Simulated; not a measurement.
The system is TiAl.

```
Ti Al
1.0
     3.17906    0.00000    0.00000
     0.00000    3.17906    0.00000
     0.00000    0.00000    3.17906
Ti Al
1 1
Direct
  0.00000 0.00000 0.00000
  0.50000 0.50000 0.50000
```

The cell comes from a database or a generator and needn't be the stable form of this composition.

| Quantity | Value |
| --- | --- |
| Program | unnamed code |
| Task | relaxation of cell and atoms |
| Functional | RPBE |
| Dispersion | D3(BJ) |
| Potentials or basis | built-in PAW |
| Cutoff | 420 eV (not typed: the program's choice for these potentials) |
| k mesh | 8 × 8 × 8 |
| Occupations | fermi-dirac, width 0.05 eV |
| Spin | no spin polarisation |

At the start: volume 16.06 Å³/atom.

Question: How do energy, volume and symmetry change on relaxing?

Answer: It ends after 6 steps and the volume is 12.90 Å³/atom (-19.7 %); space group Pm-3m (No. 221, to 0.05 Å).

Step by step:
| step | energy change (eV) | largest force (eV/Å) | volume (Å³) |
| --- | --- | --- | --- |
| 1 | 0.0000 | 0.0000 | 32.13 |
| 2 | -0.5795 | 0.0000 | 27.66 |
| 3 | -0.6417 | 0.0000 | 25.16 |
| 4 | -0.6508 | 0.0000 | 25.85 |
| 5 | -0.6509 | 0.0000 | 25.79 |
| 6 | -0.6488 | 0.0000 | 25.79 |

Final structure:
```yaml
crystal:
  lattice:
    - [2.95456, 0.00000, 0.00000]
    - [0.00000, 2.95456, 0.00000]
    - [0.00000, 0.00000, 2.95456]
  atoms:
    - { symbol: Ti, position: [0.00000, 0.00000, 0.00000] }
    - { symbol: Al, position: [0.50000, 0.50000, 0.50000] }
```

Caveat: the volume moved by over 15 %; the plane-wave basis is chosen anew once the cell has moved, so the energies of steps on either side of that aren't comparable; pairwise dispersion overbinds metals, which lowers pressure and volume; the PAW data sets come from PBE, with cores solved anew for the run's functional, which leaves a small shift of forces and pressure.

Run time: the RPBE+D3(BJ) cell relaxation behind this (2 atoms in its input) needed 3.9 s on 2 threads of Arm Neoverse V1, with a peak memory of 0.3 GiB. The command was `dft run input.yaml --threads 2 --pin off --max-ram 5632MiB --backend cpu --events-out ev --progress --plain --runs-dir out`. The host was shared with other jobs. The program was a development build.
